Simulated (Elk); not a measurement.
Runs of Elk 11.2.3 (patched build) on BeS. Symmetry: F-43m, No. 216, cubic system. Conventional cell: a = 4.850 Å, b = 4.850 Å, c = 4.850 Å, α = 90.00°, β = 90.00°, γ = 90.00°. Around S (site symmetry -43m) lie 4 Be at 2.10 Å. Be (site symmetry -43m) has 4 S at 2.10 Å as nearest neighbours. 

```csv
task,level,k mesh,band path,tasks,muffin-tin radii,nempty,epspot,mesh quality,gap on the mesh (eV)
band structure,PBE,9 × 9 × 9,G-X-W-K-G-L-U-W-L-K,"[0, 21]","Be 1.66, S 2.04 bohr",8,1e-06,not flagged,(a)
Wannier functions,PBE,4 × 4 × 4,-,[0],"S 2.08, Be 1.7 bohr",14,1e-06,coarse,3.10
band structure,LDA,9 × 9 × 9,G-X-W-K-G-L-U-W-L-K,"[0, 21]","Be 1.66, S 2.04 bohr",8,1e-06,not flagged,3.00
band structure,TB-mBJ,9 × 9 × 9,G-X-W-K-G-L-U-W-L-K,"[0, 21]","Be 1.66, S 2.04 bohr",8,-,not flagged,4.23
band structure,PBEsol,9 × 9 × 9,G-X-W-K-G-L-U-W-L-K,"[0, 21]","Be 1.66, S 2.04 bohr",8,1e-06,not flagged,(b)
```

Alike in all rows: potentials or basis APW+lo; no spin polarisation; cell as given; smearing fermi-dirac 0.05 eV; rgkmax 8.

**Question.** Fill in the values left out.

**Answer.** (a) 3.21; (b) 3.03.

Caveats: some runs use coarse meshes; some core charge leaks from the spheres; the mesh misses the band edges, which the band path finds closer together (some runs); this is a model potential without an energy functional, so only levels have meaning (some runs).

Timing: 5 timed runs behind this (inputs of 2 atoms) took 16 to 44 s of wall time each (median 22 s), on 2 threads of Arm Neoverse N1 or Arm Neoverse V2. For example: LDA band structure, 22 s; PBE band structure, 22 s; PBEsol band structure, 22 s; TB-mBJ band structure, 44 s. Launch command of the longest: `OMP_NUM_THREADS=2 elk`. The times give a sense of scale, and aren't a controlled comparison. The hosts were shared, so the times are rough.
